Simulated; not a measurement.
Level of theory: DFT PBE, scalar-relativistic, plane waves, PAW. Settings: cutoff 420 eV, Γ-centred meshes spaced at most about 0.3 Å⁻¹, and about 0.25 Å⁻¹ or finer for metals (2π included), Gaussian smearing. Spin is collinear in cells that carry moments; the others ran without spin or lost their moments.

Each guess is relaxed in cell and atoms at zero pressure, on a coarse mesh first where it starts far from rest and then on a converged one. The steps can't lower the symmetry of the start, but it can rise. Energies are static (0 K, no zero-point motion).

Two unrelaxed guesses for Ti₂Ag:

A.

```xyz
3
Lattice="3.8856 0.0000 0.0000 -1.9428 3.3650 0.0000 0.0000 0.0000 3.8865" Properties=species:S:1:pos:R:3 pbc="T T T"
Ti    0.0000    2.2434    1.9433
Ti    1.9428    1.1217    1.9433
Ag    0.0000    0.0000    0.0000
```

B.

```xyz
6
Lattice="2.9035 0.0000 0.0000 -1.4518 2.5145 0.0000 0.0000 0.0000 11.8341" Properties=species:S:1:pos:R:3 pbc="T T T"
Ti    0.0000    1.6763    7.4531
Ti    1.4518    0.8382    1.5361
Ti    0.0000    1.6763   10.2981
Ti    1.4518    0.8382    4.3810
Ag    0.0000    1.6763    2.9585
Ag    1.4518    0.8382    8.8756
```

Task: Where do they end, and which end is lower?

Result: B ends lower, by 181 meV/atom. A: P6/mmm at 16.9 Å³/atom → P6/mmm at 17.5 Å³/atom; B: P6_3/mmc at 14.4 Å³/atom → P6_3/mmc at 17.5 Å³/atom. Counting all near atoms (those within 1.25 times the shortest distance at each site), the end of A has Ti 11, Ag 14 and the end of B has Ti 12, Ag 12. End of A. Conventional cell: a = 4.667 Å, c = 2.787 Å. Ti has 5 Ti at 2.69–2.79 Å and 6 Ag at 3.03 Å; Ag has 2 Ag at 2.79 Å and 12 Ti at 3.03 Å. End of B. Conventional cell: a = 2.925 Å, c = 14.151 Å. Around Ti lie 9 Ti at 2.77–2.92 Å and 3 Ag at 2.97 Å; around Ag lie 6 Ag at 2.92 Å and 6 Ti at 2.97 Å.

Ends held by symmetry can be saddle points. Neither end is the lowest form computed: that has Ti and Ag ordered on fcc sites, space group I4/mmm (No. 139), is reached from a Materials Project cell and lies 124 meV/atom below the better end. Even the lowest of the cells shown lies +0.06 eV/atom against the elements. Another magnetic order may lie lower. Some types were kept out of the candidates beforehand, so the set may lack a known form.
